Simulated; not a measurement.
## Sn: one input, then a changed one

The cell is COD entry 1534488, as deposited and not checked against the literature; nothing was relaxed.

First run: DFT, PBEsol, all-electron LAPW, scalar-relativistic.

Command: `dft run input.yaml --threads 1 --pin off --max-ram 2048MiB --backend cpu --events-out ev --progress --plain --runs-dir out` The run took 93 s on 1 thread of Arm Neoverse V1, with other jobs on the host, peak memory 0.87 GiB.

```yaml
crystal:
  lattice:
    - [-2.91585, 2.91585, 1.59065]
    - [2.91585, -2.91585, 1.59065]
    - [2.91585, 2.91585, -1.59065]
  atoms:
    - { symbol: Sn, position: [0.0, 0.0, 0.0] }
    - { symbol: Sn, position: [0.75, 0.25, 0.5] }
kpoints:
  mp_grid: { grid: [15, 15, 15] }
  band_path:
    path:
      - [0.0, 0.0, 0.0]
      - [0.0, 0.0, 0.5]
      - [-0.5, 0.5, 0.5]
      - [0.0, 0.0, 0.0]
      - [0.3243975974, 0.3243975974, -0.3243975974]
      - [-0.3243975974, 0.6756024026, 0.3243975974]
      - [-0.5, 0.5, 0.5]
      - [0.0, 0.0, 0.5]
      - [0.25, 0.25, 0.25]
    npoints: 5
scf:
  occupations: { method: fermi_dirac, width: 0.05 }
hamiltonian:
  xc: pbesol
  pseudopotentials: { kind: all_electron, lapw: { basis_error: 0.0005 } }
output:
  forces: true
  stress: true
  eigenvalues: true
```

Result: converged; pressure -0.31 GPa; no gap on the k mesh; 8 SCF iterations.

No spin–orbit coupling, which matters for the heavy atoms here.

The input is then changed:

```diff
@@ -8,5 +8,5 @@
     - { symbol: Sn, position: [0.75, 0.25, 0.5] }
 kpoints:
-  mp_grid: { grid: [15, 15, 15] }
+  mp_grid: { grid: [19, 19, 19], shift: [0.5, 0.5, 0.5] }
   band_path:
     path:
@@ -30,3 +30,4 @@
   stress: true
   eigenvalues: true
+accuracy: low
```

**Question.** Predict the outcome of the changed run.

**Answer.** It converged; energy at zero smearing -0.6 meV/atom from the first run; pressure -0.34 GPa; no gap on the k mesh; 8 SCF iterations.
